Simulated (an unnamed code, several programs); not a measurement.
A 2-atom cell of KCl started from a crystallographic database, relaxed with r2SCAN in the unnamed code (plane waves, PAW): the symmetry is Pm-3m (No. 221, cubic); conventional cell a = 3.771 Å, 26.81 Å³ an atom. K is surrounded by 8 Cl at 3.27 Å; Cl is surrounded by 8 K at 3.27 Å. The cell was then scaled with its shape and fractional coordinates held. The values are computed, spin-unpolarised, and not measurements.

```csv
V (Å³/atom),E (meV/atom)
25.200,7.78
26.004,1.83
26.809,0.00
28.417,6.10
```

**Question.** Pass a cubic E = c₀ + c₁u + c₂u² + c₃u³, with u = V − 26.608 Å³, through these points.

**Answer.** c₀ = 0.11, c₁ = -1.082, c₂ = 2.808, c₃ = -0.2090 (meV and Å³).

**Question.** Where is the minimum, and what bulk modulus follows?

**Answer.** dE/du = 0 at u = +0.197, so V₀ = 26.81 Å³. B = V₀ d²E/dV² = 26.81 × (2c₂ + 6c₃u) = 26.81 × 5.369 = 144 meV/Å³, and 1 meV/Å³ is 0.16022 GPa: 23 GPa. A third-order Birch-Murnaghan fit to all five points gives 26.81 Å³ and 23 GPa.

**Question.** Predict the energy and the pressure at the withheld volume, 27.613 Å³.

**Answer.** With u = +1.005: E ≈ 1.65 meV and P = −dE/dV ≈ -0.63 GPa. The run gives 1.61 meV and, from its stress, -0.63 GPa.

Time and hardware: 5 of the runs behind this (r2SCAN single point; inputs of 2 atoms) took 1.4 to 1.5 s of wall time each (median 1.5 s), on 2 threads of Arm Neoverse V1. Launch command: `dft run input.yaml --threads 2 --pin off --max-ram 2764MiB --backend cpu --events-out ev --progress --plain --runs-dir out`. The hosts were shared with other jobs. The unnamed code was a development build.
